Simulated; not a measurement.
Runs of the program on CrSBr. Symmetry: Pmmn, No. 59, orthorhombic system. Conventional cell: a = 3.540 Å, b = 4.755 Å, c = 8.394 Å, α = 90.00°, β = 90.00°, γ = 90.00°. Br (site symmetry mm2) is surrounded by 2 Cr at 2.51 Å. Around Cr (site symmetry mm2) lie 4 S at 2.39 to 2.42 Å and 2 Br at 2.51 Å. S (site symmetry mm2) is surrounded by 4 Cr at 2.39 to 2.42 Å. The cell is a database's computed one.

| level | U | hubbard projectors | double counting | gap on the mesh (eV) | pressure (GPa) | moment (μB) | relaxed volume (Å³/atom) |
| --- | --- | --- | --- | --- | --- | --- | --- |
| LDA | - | - | - | 0.17 | 0.0 | 6.00 | 20.74 |
| LDA+U | Cr d U = 8 eV | ortho-atomic (the default) | fll (the default) | none | 0.0 | 6.03 | 22.11 |
| LDA+U | Cr d U = 4 eV | ortho-atomic (the default) | fll (the default) | 0.30 | 0.0 | 6.00 | (b) |
| LDA+U | Cr d U = 1 eV | ortho-atomic (the default) | fll (the default) | 0.32 | 0.0 | 6.00 | 20.90 |
| LDA+U | Cr d U = 6 eV | ortho-atomic (the default) | fll (the default) | none | 0.0 | 6.00 | 21.78 |
| LDA+U | Cr d U = 5 eV | ortho-atomic (the default) | fll (the default) | 0.16 | 0.0 | 6.00 | 21.58 |
| LDA+U | Cr d U = 2 eV | ortho-atomic (the default) | fll (the default) | 0.41 | 0.0 | 6.00 | 21.06 |
| LDA+U | Cr d U = 3 eV | ortho-atomic (the default) | fll (the default) | 0.42 | 0.0 | 6.00 | (a) |

Alike in all rows: task relaxation of cell and atoms; potentials or basis built-in PAW; spin collinear, ferromagnetic start; cell relaxed; k mesh 8 × 6 × 3; cutoff (eV) 420; smearing fermi-dirac 0.05 eV.

Problem. Fill in the values left out.

Solution. (a) 21.22; (b) 21.38.

Caveats: the plane-wave basis is chosen anew once the cell has moved, so the energies of steps on either side of that aren't comparable; only a ferromagnetic start was run, and an antiferromagnetic order may lie lower in energy; the PAW data sets come from PBE, with cores solved anew for the run's functional, which leaves a small shift of forces and pressure; the magnetic or orbital state may not be the lowest (some runs); odd divisions of the mesh miss points on the zone boundary, where band edges often lie, so the gap on the mesh can be too wide (some runs).

A k mesh can miss the band edges, and the runs leave out spin-orbit coupling on Br.

A gap of «none» marks a metal or a gap under the smearing width.

Wall times with 6 atoms in the input: LDA cell relaxation, 2.3 min; LDA+U cell relaxation (7 runs), 2.4 to 6.1 min each. They ran on 2 threads of Arm Neoverse V1. Launch command: `dft run input.yaml --threads 2 --pin off --max-ram 5632MiB --backend cpu --events-out ev --progress --plain --runs-dir out`. This isn't a like-for-like benchmark. The hosts were shared, and the program was a development build.
